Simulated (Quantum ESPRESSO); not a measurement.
# YZn (Pm-3m) in Quantum ESPRESSO: reference runs

How does YZn come out in PBE? The cell is run as given and disturbed.

All numbers are computed with Quantum ESPRESSO 7.5; they aren't measurements. Logs are shortened: lines on timing, memory, paths and dates and some standing lists are left out, and cuts for length are marked.

**1. The structure**

It takes space group Pm-3m (No. 221, cubic). Conventional cell: a = 3.560 Å, b = 3.560 Å, c = 3.560 Å, α = 90.00°, β = 90.00°, γ = 90.00°. Y (site symmetry m-3m) has 8 Zn at 3.08 Å as nearest neighbours. Around Zn (site symmetry m-3m) lie 8 Y at 3.08 Å.

**2. Single point, PBE**

Contents of pw.in:

```
&CONTROL
  calculation = 'scf'
  prefix = 'pwscf'
  outdir = './tmp'
  pseudo_dir = './pseudo'
  tprnfor = .true.
  tstress = .true.
  disk_io = 'low'
/
&SYSTEM
  ibrav = 0
  nat = 2
  ntyp = 2
  ecutwfc = 55
  ecutrho = 440
  nbnd = 23
  occupations = 'smearing'
  smearing = 'fd'
  degauss = 0.00367493
/
&ELECTRONS
  conv_thr = 4d-10
  electron_maxstep = 120
  mixing_beta = 0.5
/
ATOMIC_SPECIES
Y     88.9058 Y_pbe_v1.uspp.F.UPF
Zn    65.3800 Zn_pbe_v1.uspp.F.UPF
CELL_PARAMETERS angstrom
   3.5600000000    0.0000000000    0.0000000000
   0.0000000000    3.5600000000    0.0000000000
   0.0000000000    0.0000000000    3.5600000000
ATOMIC_POSITIONS crystal
Y      0.0000000000    0.0000000000    0.0000000000
Zn     0.5000000000    0.5000000000    0.5000000000
K_POINTS automatic
8 8 8 0 0 0
```

Contents of pp_density.in:

```
&INPUTPP
  prefix = 'pwscf'
  outdir = './tmp'
  filplot = 'density.dat'
  plot_num = 0
/
&PLOT
  nfile = 1
  filepp(1) = 'density.dat'
  iflag = 3
  output_format = 6
  fileout = 'density.cube'
/
```

Contents of pp_potential.in:

```
&INPUTPP
  prefix = 'pwscf'
  outdir = './tmp'
  filplot = 'potential.dat'
  plot_num = 11
/
&PLOT
  nfile = 1
  filepp(1) = 'potential.dat'
  iflag = 3
  output_format = 6
  fileout = 'potential.cube'
/
```

Potentials or basis: SSSP 1.3 efficiency PBE.

Started as:

```console
OMP_NUM_THREADS=1 pw.x -in pw.in > pw.out
OMP_NUM_THREADS=1 pp.x -in pp_density.in > pp_density.out
OMP_NUM_THREADS=1 pp.x -in pp_potential.in > pp_potential.out
```

pw.out:

```text
This program is part of the open-source Quantum ESPRESSO suite
     for quantum simulation of materials; please cite
[... 9 lines left out ...]
     --------------------
     sticks:   dense  smooth     PW     G-vecs:    dense   smooth      PW
     Sum        1581     793    241                47401    16831    2897

     Using Slab Decomposition

     bravais-lattice index     =            0
     lattice parameter (alat)  =       6.7274  a.u.
     unit-cell volume          =     304.4715 (a.u.)^3
     number of atoms/cell      =            2
     number of atomic types    =            2
     number of electrons       =        31.00
     number of Kohn-Sham states=           23
     kinetic-energy cutoff     =      55.0000  Ry
     charge density cutoff     =     440.0000  Ry
     scf convergence threshold =      4.0E-10
     mixing beta               =       0.5000
     number of iterations used =            8  plain     mixing
     Exchange-correlation= SLA  PW   PBE  PBE
                           (   1   4   3   4   0   0   0)

     celldm(1)=   6.727425  celldm(2)=   0.000000  celldm(3)=   0.000000
     celldm(4)=   0.000000  celldm(5)=   0.000000  celldm(6)=   0.000000

     crystal axes: (cart. coord. in units of alat)
               a(1) = (   1.000000   0.000000   0.000000 )
               a(2) = (   0.000000   1.000000   0.000000 )
               a(3) = (   0.000000   0.000000   1.000000 )

     reciprocal axes: (cart. coord. in units 2 pi/alat)
               b(1) = (  1.000000  0.000000  0.000000 )
               b(2) = (  0.000000  1.000000  0.000000 )
               b(3) = (  0.000000  0.000000  1.000000 )

     PseudoPot. # 1 for Y  read from file:
     Y_pbe_v1.uspp.F.UPF
     Pseudo is Ultrasoft + core correction, Zval = 11.0
     Generated by new atomic code, or converted to UPF format
     Using radial grid of  885 points,  6 beta functions with:
                l(1) =   0
                l(2) =   0
                l(3) =   1
                l(4) =   1
                l(5) =   2
                l(6) =   2
     Q(r) pseudized with  6 coefficients,  rinner =    1.200   1.200   1.200
                                                       1.200   1.200

     PseudoPot. # 2 for Zn read from file:
     Zn_pbe_v1.uspp.F.UPF
     Pseudo is Ultrasoft, Zval = 20.0
     Generated by new atomic code, or converted to UPF format
     Using radial grid of  943 points,  6 beta functions with:
                l(1) =   0
                l(2) =   0
                l(3) =   1
                l(4) =   1
                l(5) =   2
                l(6) =   2
     Q(r) pseudized with  8 coefficients,  rinner =    1.100   1.100   1.100
                                                       1.100   1.100

     atomic species   valence    mass     pseudopotential
     Y                11.00    88.90580     Y ( 1.00)
     Zn               20.00    65.38000     Zn( 1.00)

     48 Sym. Ops., with inversion, found

   Cartesian axes

     site n.     atom                  positions (alat units)
         1        Y      tau(   1) = (   0.0000000   0.0000000   0.0000000  )
         2        Zn     tau(   2) = (   0.5000000   0.5000000   0.5000000  )

     number of k points=    35  Fermi-Dirac smearing, width (Ry)=  0.0037
                       cart. coord. in units 2pi/alat
        k(    1) = (   0.0000000   0.0000000   0.0000000), wk =   0.0039062
        k(    2) = (   0.0000000   0.0000000   0.1250000), wk =   0.0234375
        k(    3) = (   0.0000000   0.0000000   0.2500000), wk =   0.0234375
        k(    4) = (   0.0000000   0.0000000   0.3750000), wk =   0.0234375
        k(    5) = (   0.0000000   0.0000000  -0.5000000), wk =   0.0117188
        k(    6) = (   0.0000000   0.1250000   0.1250000), wk =   0.0468750
[... 27 lines left out ...]
        k(   34) = (   0.3750000  -0.5000000  -0.5000000), wk =   0.0234375
        k(   35) = (  -0.5000000  -0.5000000  -0.5000000), wk =   0.0039062

     Dense  grid:    47401 G-vectors     FFT dimensions: (  45,  45,  45)

     Smooth grid:    16831 G-vectors     FFT dimensions: (  32,  32,  32)

     Initial potential from superposition of free atoms

     starting charge      30.9954, renormalised to      31.0000

     negative rho (up, down):  4.461E-02 0.000E+00
     Starting wfcs are   26 randomized atomic wfcs

     Self-consistent Calculation

     iteration #  1     ecut=    55.00 Ry     beta= 0.50
     Davidson diagonalization with overlap
     ethr =  1.00E-02,  avg # of iterations =  3.2

     Threshold (ethr) on eigenvalues was too large:
     Diagonalizing with lowered threshold

     Davidson diagonalization with overlap
     ethr =  2.70E-04,  avg # of iterations =  2.1

     negative rho (up, down):  4.446E-02 0.000E+00

     total energy              =    -549.07484512 Ry
     estimated scf accuracy    <       0.08095084 Ry

     iteration #  2     ecut=    55.00 Ry     beta= 0.50
     Davidson diagonalization with overlap
     ethr =  2.61E-04,  avg # of iterations =  2.2

     negative rho (up, down):  4.450E-02 0.000E+00

     total energy              =    -549.09887903 Ry
     estimated scf accuracy    <       0.05915346 Ry

     iteration #  3     ecut=    55.00 Ry     beta= 0.50
     Davidson diagonalization with overlap
     ethr =  1.91E-04,  avg # of iterations =  2.0
[... 51 lines left out ...]
     iteration #  9     ecut=    55.00 Ry     beta= 0.50
     Davidson diagonalization with overlap
     ethr =  2.99E-11,  avg # of iterations =  2.3

     negative rho (up, down):  4.455E-02 0.000E+00

     total energy              =    -549.10809238 Ry
     estimated scf accuracy    <          8.0E-10 Ry

     iteration # 10     ecut=    55.00 Ry     beta= 0.50
     Davidson diagonalization with overlap
     ethr =  2.58E-12,  avg # of iterations =  1.3

     negative rho (up, down):  4.455E-02 0.000E+00

     End of self-consistent calculation

          k = 0.0000 0.0000 0.0000 (  2103 PWs)   bands (ev):

  -114.5090 -68.6516 -68.6516 -68.6516 -31.2180 -11.0764 -11.0764 -11.0764
     4.4460   4.4460   4.4487   4.6526   4.6526   4.6526  11.4517  11.4517
    15.7810  15.7810  15.7810  16.2227  16.2227  16.2227  20.5304

          k = 0.0000 0.0000 0.1250 (  2084 PWs)   bands (ev):

  -114.5090 -68.6515 -68.6515 -68.6515 -31.2144 -11.1295 -11.0719 -11.0719
     4.4559   4.4733   4.6479   4.6479   4.6557   4.6819  11.3803  11.5080
    14.7403  14.7403  15.5852  15.7976  17.4156  17.4156  21.2709

          k = 0.0000 0.0000 0.2500 (  2076 PWs)   bands (ev):

  -114.5089 -68.6517 -68.6515 -68.6515 -31.2056 -11.2551 -11.0612 -11.0612
     4.4799   4.5371   4.6367   4.6367   4.6631   5.3508  10.7087  11.6548
    13.7634  13.7634  15.3311  15.8387  18.8887  18.8887  20.7580
[... 175 lines left out ...]
          k = 0.3750 0.3750-0.5000 (  2112 PWs)   bands (ev):

  -114.5089 -68.6517 -68.6517 -68.6517 -31.1526 -11.3412 -11.2913 -11.2878
     4.5287   4.5590   4.5617   4.7347   4.7677   8.5513   9.9021   9.9643
    12.8209  14.8403  14.8965  16.0782  17.5851  19.3380  21.0082

          k = 0.3750-0.5000-0.5000 (  2116 PWs)   bands (ev):

  -114.5089 -68.6518 -68.6518 -68.6517 -31.1492 -11.3346 -11.3346 -11.2835
     4.5410   4.5566   4.5566   4.7500   4.7876   8.9038   9.7832   9.7832
    12.1086  14.9561  16.3699  16.3699  17.2160  18.4106  21.1409

          k =-0.5000-0.5000-0.5000 (  2176 PWs)   bands (ev):

  -114.5089 -68.6518 -68.6518 -68.6518 -31.1457 -11.3283 -11.3283 -11.3283
     4.5559   4.5559   4.5559   4.7883   4.7883   9.5973   9.5973   9.5973
    11.0380  16.7219  16.7219  16.7219  17.2367  17.2367  21.5378

     the Fermi energy is    11.5002 ev

!    total energy              =    -549.10809238 Ry
     estimated scf accuracy    <          2.0E-10 Ry
     smearing contrib. (-TS)   =      -0.00155281 Ry
     internal energy E=F+TS    =    -549.10653956 Ry

     The total energy is F=E-TS. E is the sum of the following terms:
     one-electron contribution =    -444.95425558 Ry
     hartree contribution      =     232.14725338 Ry
     xc contribution           =     -64.11756393 Ry
     ewald contribution        =    -272.18197343 Ry

     convergence has been achieved in  10 iterations

     negative rho (up, down):  4.455E-02 0.000E+00

     Forces acting on atoms (cartesian axes, Ry/au):

     atom    1 type  1   force =     0.00000000    0.00000000    0.00000000
     atom    2 type  2   force =     0.00000000    0.00000000    0.00000000

     Total force =     0.000000     Total SCF correction =     0.000000

     Computing stress (Cartesian axis) and pressure

     negative rho (up, down):  4.455E-02 0.000E+00
          total   stress  (Ry/bohr**3)                   (kbar)     P=       10.06
   0.00006837   0.00000000   0.00000000           10.06        0.00        0.00
   0.00000000   0.00006837   0.00000000            0.00       10.06        0.00
   0.00000000   0.00000000   0.00006837            0.00        0.00       10.06

=------------------------------------------------------------------------------=
   JOB DONE.
=------------------------------------------------------------------------------=
```

pp_potential.out:

```text
This program is part of the open-source Quantum ESPRESSO suite
     for quantum simulation of materials; please cite
         "P. Giannozzi et al., J. Phys.:Condens. Matter 21 395502 (2009);
         "P. Giannozzi et al., J. Phys.:Condens. Matter 29 465901 (2017);
         "P. Giannozzi et al., J. Chem. Phys. 152 154105 (2020);
     in publications or presentations arising from this work. More details at

     IMPORTANT: XC functional enforced from input :
     Exchange-correlation= PBE
                           (   1   4   3   4   0   0   0)
     Any further DFT definition will be discarded
     Please, verify this is what you really want

     G-vector sticks info
     --------------------
     sticks:   dense  smooth     PW     G-vecs:    dense   smooth      PW
     Sum        1581     793    241                47401    16831    2897

     Using Slab Decomposition

     negative rho (up, down):  4.455E-02 0.000E+00

     Calling punch_plot, plot_num =  11
     Writing data to file  potential.dat
     Reading data from file  potential.dat

     Writing data to be plotted to file potential.cube
     Plot Type: 3D                     Output format: Gaussian cube

=------------------------------------------------------------------------------=
   JOB DONE.
=------------------------------------------------------------------------------=
```

Run time: 31 s. Hardware: 1 thread of Arm Neoverse V1, shared host; peak memory 0.22 GiB.

Results:

| Quantity | Value |
| --- | --- |
| Free energy | -7470.9962 eV |
| Pressure | 1.0 GPa |
| Band gap on the k mesh | none (metal or under the smearing width) |

**3. Single point, PBE (atoms moved at random, drawn with an rms of 0.05 Å)**

Changes to pw.in since step 2:

```diff
@@ -7,3 +7,3 @@
   tstress = .true.
-  disk_io = 'low'
+  disk_io = 'nowf'
 /
@@ -33,4 +33,4 @@
 ATOMIC_POSITIONS crystal
-Y      0.0000000000    0.0000000000    0.0000000000
-Zn     0.5000000000    0.5000000000    0.5000000000
+Y      0.0013150000   -0.0096220000   -0.0065270000
+Zn     0.4856380000    0.4952570000    0.4962200000
 K_POINTS automatic
```

Potentials or basis: SSSP 1.3 efficiency PBE.

Started as:

```console
OMP_NUM_THREADS=1 pw.x -in pw.in > pw.out
```

It took 2 min on 1 thread of Arm Neoverse V1, shared host; peak memory 0.39 GiB.

The run converged. Its results:

```
Free energy            : -7470.9912 eV
Pressure               : 1.0 GPa
Largest force          : 0.168 eV/Å
Band gap on the k mesh : none (metal or under the smearing width)
```

Forces on the atoms (eV/Å):
```
Y   -0.159  0.050  0.028
Zn   0.159 -0.050 -0.028
```

Levels at points of the mesh, in eV from the Fermi level:
```csv
k point,band 13,band 14,band 15,band 16,band 17,band 18
"(0.00, 0.00, 0.00)",-6.85,-6.85,-0.05,-0.05,4.27,4.27
"(0.00, 0.00, -0.50)",-6.83,-4.09,-3.38,0.40,1.42,1.42
"(0.00, -0.50, -0.50)",-6.72,-3.97,-0.18,-0.18,0.18,2.81
"(-0.50, -0.50, -0.50)",-6.71,-1.91,-1.90,-1.90,-0.45,5.22
"(-0.50, 0.00, 0.00)",-6.83,-4.10,-3.38,0.40,1.42,1.42
"(0.00, -0.50, 0.00)",-6.83,-4.09,-3.38,0.40,1.42,1.42
"(-0.50, 0.00, 0.50)",-6.72,-3.96,-0.20,-0.18,0.20,2.80
"(-0.50, 0.50, 0.00)",-6.72,-3.96,-0.20,-0.18,0.20,2.80
```
